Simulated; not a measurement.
# FeI2 (P-3m1): which electronic and magnetic state is lowest

The task here is to estimate one member of a computed series from the others.

The COD entry's cell or inner coordinates are ideal or old and differ from later refinements, so a difference from it is no clean test against experiment.

Computed with an electronic-structure code (DFT PBE+U (U_eff = 5 eV on Fe 3d), scalar-relativistic, plane waves, PAW, unless a step's input says otherwise).

7 further runs of the same task are left out: 3 that didn't finish, 4 set aside as unsound or not needed. Runs told in other sessions of the task aren't counted.

## The system as given

It takes space group P-1 (No. 2, triclinic). Conventional cell: a = 4.029 Å, b = 4.047 Å, c = 6.672 Å, α = 89.59°, β = 89.64°, γ = 61.28°. Fe (site symmetry -1) is surrounded by 6 I at 2.82 to 2.89 Å. I (site symmetry 1) is surrounded by 3 Fe at 2.82 to 2.89 Å.

Cell or atoms stand a little off a more symmetric structure (P-3m1 at a tolerance of 0.3 Å), so results at this geometry aren't those of that ideal crystal.

Structure file:

```xyz
3
Lattice="4.1159 -0.0104 0.0021 -2.0670 3.4797 -0.0146 0.0035 -0.0261 6.6718" Properties=species:S:1:pos:R:3 pbc="T T T"
Fe    0.0000    0.0000    0.0000
I    -0.0031    2.3041    1.6282
I     2.0555    1.1391    5.0311
```

Origin of the cell: volume kept, shape and atoms relaxed. An earlier run on this cell at PBE+U (U_eff = 5 eV on Fe 3d) gave 1.98 GPa at 31.804 Å³/atom (6×6×4 mesh), mesh gap 2.08 eV, spin moments in the atoms' spheres Fe 3.65; I 0.07 μB.

The first run:

The input, input.yaml:

```yaml
crystal:
  lattice:
    - [4.1159408692, -0.0104307121, 0.0021127942]
    - [-2.0670036964, 3.4797418365, -0.014589073]
    - [0.0035300408, -0.0261081188, 6.671783169]
  atoms:
    - { symbol: Fe, position: [0.0, 0.0, 0.0] }
    - { symbol: I, position: [0.3329989782, 0.6649898971, 0.245390317] }
    - { symbol: I, position: [0.6670010218, 0.3350101029, 0.754609683] }
basis:
  ecutwfc: 420
  ecutrho_ratio: 4
kpoints:
  mp_grid: { grid: [6, 6, 4] }
hamiltonian:
  xc: pbe
  hubbard: { sites: [{ species: Fe, l: d, u_eff: 5.0 }] }
scf:
  occupations: { method: gaussian, width: 0.05 }
output:
  forces: true
  stress: true
  eigenvalues: true
  populations: true
  hubbard: { sites: [{ species: Fe, l: d }] }
```

Run with:

```
> dft run input.yaml --threads 4 --pin off --max-ram 9216MiB --backend cpu --events-out ev --progress --plain --runs-dir out
```

Among the steps run: No spin polarisation; Seeding on a coarse mesh: antiferromagnetic, doubled cell, propagation vector (0, 0, 1/2); Antiferromagnetic, doubled cell, propagation vector (0, 0, 1/2); Seeding on a coarse mesh: antiferromagnetic, doubled cell, propagation vector (0, 1/2, 0); Antiferromagnetic, doubled cell, propagation vector (0, 1/2, 0); Seeding on a coarse mesh: antiferromagnetic, doubled cell, propagation vector (0, 1/2, 1/2); Antiferromagnetic, doubled cell, propagation vector (0, 1/2, 1/2); Seeding on a coarse mesh: small parallel starting moments; Small parallel starting moments.

One of the session's tables, all rows but one given; the rest of the session is left out.

It belongs to the step «The magnetic starts side by side». 

| start | from the base state (meV/atom) | gap (eV) |
| --- | --- | --- |
| ferromagnetic | 0.0 | 2.08 |
| no spin polarisation | 700.3 | 2.13 |
| antiferromagnetic, doubled cell, propagation vector (0, 0, 1/2) | -0.9 | 2.17 |
| antiferromagnetic, doubled cell, propagation vector (0, 1/2, 0) | ? | ? |
| antiferromagnetic, doubled cell, propagation vector (0, 1/2, 1/2) | -0.3 | 2.25 |
| small parallel starting moments | 0.0 | 2.08 |

**Question.** Estimate the row for antiferromagnetic, doubled cell, propagation vector (0, 1/2, 0).

The run gave: from the base state (meV/atom): -0.5; gap (eV): 2.24. In the column «from the base state (meV/atom)» it lies between antiferromagnetic, doubled cell, propagation vector (0, 0, 1/2) (-0.9) and antiferromagnetic, doubled cell, propagation vector (0, 1/2, 1/2) (-0.3).

Propagation vectors are in units of the typed cell's reciprocal vectors.

To keep in mind: Warnings in the runs' records: stability check not made.

Wall times, where recorded: PBE+U single point (9 runs, 3 to 6 atoms), 4.8 s to 2 min each; PBE+U fixed-volume relaxation (3 atoms), 2 min. They ran on 4 threads of Intel Xeon 6975P-C (Granite Rapids). Each time covers all that its run computed. The hosts were shared, so the times are rough. The program was a development build.
